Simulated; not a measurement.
Crystal: MgZnO2.

```xyz
4
Lattice="1.5218 0.8786 4.9465 -1.5218 0.8786 4.9465 0.0000 -1.7572 4.9465" Properties=species:S:1:pos:R:3 pbc="T T T"
Zn    0.0000    0.0000    7.4197
Mg    0.0000    0.0000    0.0000
O     0.0000    0.0000   11.0863
O     0.0000    0.0000    3.7531
```

The cell comes from a database or a generator and needn't be the stable form of this composition.

Base run:

* Program: an electronic-structure code
* Functional: r2SCAN
* Potentials or basis: built-in PAW
* Cutoff: 500 eV (not typed: the program's choice for these potentials)
* k mesh: 10 × 10 × 10
* Occupations: fermi-dirac, width 0.05 eV
* Spin: no spin polarisation

Its results: band gap on the k mesh 3.08 eV, indirect (least direct gap 3.41 eV); pressure -7.1 GPa; largest force 0.206 eV/Å.

The run is repeated on the same cell with these changes: functional from r2SCAN to LDA; cutoff from 500 eV (not typed: the program's choice for these potentials) to 420 eV (not typed: the program's choice for these potentials). What comes out?

Band gap on the k mesh 2.34 eV, indirect (least direct gap 2.66 eV); pressure -12.7 GPa; largest force 0.277 eV/Å.

r2SCAN gives the wider gap, since meta-GGAs in the generalised Kohn-Sham scheme recover part of the derivative discontinuity.

Caveats: the PAW data sets come from PBE, with cores solved anew for the run's functional, which leaves a small shift of forces and pressure.

Wall times with 4 atoms in the input: LDA band structure, 7.8 s; r2SCAN band structure, 12 s. They ran on one thread of Intel Xeon at 2.3 GHz. Launch command: `dft run input.yaml --threads 1 --pin off --max-ram 3584MiB --backend cpu --events-out ev --progress --plain --runs-dir out`. Each time covers all that its run computed. The hosts were shared, so the times are rough. The program was a development build.
